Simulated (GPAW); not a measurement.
Set up this calculation in GPAW 26.7.0, as an ASE script.

| Quantity | Value |
| --- | --- |
| Task | band structure |
| Functional | r2SCAN |
| Potentials or basis | GPAW PAW data sets (gpaw-data 1.2.1) |
| Cutoff | 800 eV |
| Basis | pw |
| k mesh | 4 × 4 × 4 |
| Occupations | fermi-dirac, width 0.05 eV |
| Spin | spin-orbit coupling, no magnetisation |
| Maxiter | 150 |
| Band path | GXMGRX,MR |
| Band points | 100 |
| spin axis theta (degrees) | 54.7 |
| spin axis phi (degrees) | 45 |
| Soc after scf | second variation without the xc potential |

The structure of Ca3SnO lies in Ca3SnO.xyz:

```xyz
5
Lattice="4.8340000000 0.0000000000 0.0000000000 0.0000000000 4.8340000000 0.0000000000 0.0000000000 0.0000000000 4.8340000000" Properties=species:S:1:pos:R:3 pbc="T T T"
Sn     0.0000000000      0.0000000000      0.0000000000
Ca     2.4170000000      2.4170000000      0.0000000000
Ca     2.4170000000      0.0000000000      2.4170000000
Ca     0.0000000000      2.4170000000      2.4170000000
O      2.4170000000      2.4170000000      2.4170000000
```

These files were run (other wordings do the same):

run.py

```python
import numpy as np
from ase.dft.bandgap import bandgap
from ase.io import read, write
from ase.units import GPa
from gpaw import GPAW, PW
from gpaw.spinorbit import soc_eigenstates

atoms = read('Ca3SnO.xyz')

calc = GPAW(mode=PW(800),
            xc='MGGA_X_R2SCAN+MGGA_C_R2SCAN',
            kpts={'size': (4, 4, 4), 'gamma': True},
            occupations={'name': 'fermi-dirac', 'width': 0.05},
            nbands=41,
            convergence={'density': 1e-05, 'energy': 1e-05},
            maxiter=150,
            txt='gpaw.txt')
atoms.calc = calc
energy = atoms.get_potential_energy()
forces = atoms.get_forces()
stress = atoms.get_stress()
calc.write('gs.gpw')
write('result.traj', atoms)
print(f'Energy: {energy:.6f} eV')
print('Forces (eV/A):')
print(forces.round(4))
print('Stress (GPa):', (stress / GPa).round(3))
print('Fermi level:', round(calc.get_fermi_level(), 4), 'eV')
print(f'Gap: {bandgap(calc)[0]:.4f} eV, direct: {bandgap(calc, direct=True)[0]:.4f} eV')

path = atoms.cell.bandpath('GXMGRX,MR', npoints=100, eps=1e-4)
bs_calc = calc.fixed_density(kpts=path, symmetry='off', nbands=64,
                             convergence={'bands': 'CBM+6.0', 'eigenstates': 1e-6}, txt='bands.txt')
bs = bs_calc.band_structure()
bs.write('bs.json')
print(f'Gap on the path: {bandgap(bs_calc)[0]:.4f} eV')

soc = soc_eigenstates(bs_calc, theta=54.7, phi=45, ignore_xc_potential=True)
np.savetxt('soc_bands.dat', soc.eigenvalues(), fmt='%.4f')
mesh = soc_eigenstates('gs.gpw', theta=54.7, phi=45, ignore_xc_potential=True)
np.savetxt('soc_mesh.dat', mesh.eigenvalues(), fmt='%.4f')
print('Fermi level with spin-orbit coupling:', round(mesh.fermi_level, 4), 'eV')
```

Potentials or basis: GPAW PAW data sets (gpaw-data 1.2.1), pw.

Command:

```sh
$ OMP_NUM_THREADS=1 python run.py
```

It gave:

The pressure is -0.3 GPa. The band gap on the k mesh is 0.06 eV, direct. The band gap along the path is 0.06 eV, direct.

Caveat: spin-orbit coupling was added after a scalar SCF, so levels and gaps hold it while energy, forces, pressure and moments don't; this program's spin-orbit splittings come out too wide for heavy elements; the PAW data sets were made with another functional, which shifts forces and pressure a little.

It took 7.5 min on 1 thread of INTEL(R) XEON(R) PLATINUM 8581C CPU @ 2.30GHz (Emerald Rapids) (shared host), peak memory 1.3 GiB.
